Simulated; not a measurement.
Stiffness of GdIn from strained cells

```
CELL_PARAMETERS angstrom
3.79966 0.00000 0.00000
0.00000 3.79966 0.00000
0.00000 0.00000 3.79966
ATOMIC_POSITIONS crystal
Gd 0.00000 0.00000 0.00000
In 0.50000 0.50000 0.50000
```

Atom numbers follow the list: Gd1, In2.

The cell is the one relaxed in the Materials Project (mp-21005), not relaxed further here; entries there can be hypothetical.

Where the f shell is localised, expect the real compound to differ from this run without U.

The magnetic state is the one reached from the start moments; no search over orders was made, so it needn't be the ground state.

Spin–orbit coupling is left out, though it moves levels of the heavy atoms by tenths of an eV or more.

All numbers below come from DFT, PBEsol, all-electron LAPW, scalar-relativistic.

Settings: a Γ-centred 9×9×9 k mesh, Fermi–Dirac smearing of 0.05 eV, basis error target 1 meV/atom, spin-polarised from start moments Gd1 7 μB.

The unstrained cell is at -2.36 GPa. Large strains and very small stresses are left out. Each strain is applied once, with fractional coordinates held (clamped ions), and σ below is the change of stress, positive in tension. One finite strain gives stress–strain coefficients at this pressure with an error of the order of the strain times third-order constants, a few per cent for each per cent of strain. In a metal the k mesh adds noise of tens of per cent to soft shears.

(1) With z strained by -1 % at fixed volume, the run gives σzz − σxx = -0.28 GPa and εzz − εxx = -0.0150. Which stiffness follows?

(2) Scaling the volume by 0.9700 and 1.0300 gives -0.77 GPa and -3.70 GPa. Combine this with the best C11 − C12 to estimate C11 and C12.

## Answers

(1) C11 − C12 = (σzz − σxx)/(εzz − εxx) = 19 GPa.

(2) B = −ΔP/Δln V = 48.8 GPa = (C11 + 2 C12)/3; with C11 − C12 = 18.8 GPa, C11 = B + (2/3)(C11 − C12) = 61 GPa and C12 = B − (C11 − C12)/3 = 43 GPa.

Timing: 4 timed runs behind this (inputs of 2 atoms) took 38 to 79 s of wall time each, on one thread of Arm Neoverse V1 (where recorded). Launch command of the longest: `dft run input.yaml --threads 1 --pin off --max-ram 3072MiB --backend cpu --events-out ev --progress --plain --runs-dir out`. Some hosts were shared with other jobs. The program was a development build.
